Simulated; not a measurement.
Set up this calculation, as the native input.

```
Task                : single point
Functional          : PBE
Potentials or basis : built-in PAW earlier set
Cutoff              : 1300 eV
Density cutoff      : 5200 eV
k mesh              : 7 × 7 × 7
Occupations         : fermi-dirac, width 0.05 eV
Spin                : no spin polarisation
```

TaF3:

```xyz
4
Lattice="3.9012 0.0000 0.0000 0.0000 3.9012 0.0000 0.0000 0.0000 3.9012" Properties=species:S:1:pos:R:3 pbc="T T T"
Ta    0.0000    0.0000    0.0000
F     0.0000    0.0000    1.9506
F     0.0000    1.9506    0.0000
F     1.9506    0.0000    0.0000
```

The input as run:

input.yaml

```yaml
crystal:
  lattice:
    - [3.9012, 0.0, 0.0]
    - [0.0, 3.9012, 0.0]
    - [0.0, 0.0, 3.9012]
  atoms:
    - { symbol: Ta, position: [0.0, 0.0, 0.0] }
    - { symbol: F, position: [0.0, 0.0, 0.5] }
    - { symbol: F, position: [0.0, 0.5, 0.0] }
    - { symbol: F, position: [0.5, 0.0, 0.0] }
hamiltonian:
  xc: pbe
  pseudopotentials: { kind: paw, level: accurate }
kpoints:
  mp_grid: { grid: [7, 7, 7] }
scf:
  occupations: { method: fermi_dirac, width: 0.05 }
output:
  forces: true
  stress: true
  eigenvalues: true
```

Potentials or basis: built-in PAW earlier set.

Launch:

```console
$ dft run input.yaml --threads 2 --pin off --max-ram 5632MiB --backend cpu --events-out ev --progress --plain --runs-dir out
```

It gave:

- Pressure: 25.7 GPa
- Band gap on the k mesh: none (metal or under the smearing width)

It took 7.2 s on 2 threads of Arm Neoverse V1, with other jobs on the host, peak memory 0.55 GiB.
